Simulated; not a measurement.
TiPd under pressure: fit and missing row

TiPd, P4/mmm, a = 2.841 Å, c = 3.867 Å. The structure is a Materials Project entry; whether it is the stable form wasn't checked. The program: PBE, PAW, 420 eV, Γ-centred 14×14×12 mesh on 2 atoms, Gaussian smearing 0.10 eV; no spin polarisation. Cell and atoms are relaxed at each pressure, and no other structure is tried, so the rows at high pressure may lie past a change of phase.

```
V (Å³/atom) P (GPa)
          ?    60.00
     13.562    29.98
     14.396    15.01
     14.898     8.00
     15.326     2.96
     15.611     0.00
     15.934    -3.00
```

Q: Take V0 = 15.611 Å³/atom, fit the third-order Birch–Murnaghan form to the other rows, and predict the missing volume.

A: With the Eulerian strain f = ½[(V0/V)^(2/3) − 1] and y = P/[3f(1 + 2f)^(5/2)], the form is the line y = B0 + 1.5 B0 (B0′ − 4) f. Rows (f, y): 0.04917, 160.8; 0.02775, 157.5; 0.01583, 155.8; 0.00618, 154.8; -0.00678, 152.6. Means f = 0.01843, y = 156.30; Σ(Δf)² = 0.001824, ΣΔfΔy = 0.2625; the slope is their ratio. y = 153.6 + 143.9 f GPa, so B0 = 153.6 GPa and B0′ = 4 + 2 × (143.9)/(3 × 153.6) = 4.62. P = 60.00 GPa is met at f = 0.08250 (y = 165.47), so V = V0 (1 + 2f)^(−3/2) = 12.415 Å³/atom. The run gave 12.401 Å³/atom, so the fit is 0.014 Å³/atom too high, 0.4 % of the span of the series, against an rms of 0.0005 Å³/atom on the fitted rows. The row lies outside the fitted range. A fourth-order term fitted to the same rows gives P = 60.57 GPa at this row's volume (the line 60.44, the run 60.00), no gain.

The mesh isn't the same in all rows (14×14×12, 16×16×12).

Timing: 7 of the runs behind this (inputs of 2 atoms) took 30 to 57 s of wall time each (median 36 s), on one thread (processor not recorded). For example: PBE cell relaxation, 54 s. The program was a development build.
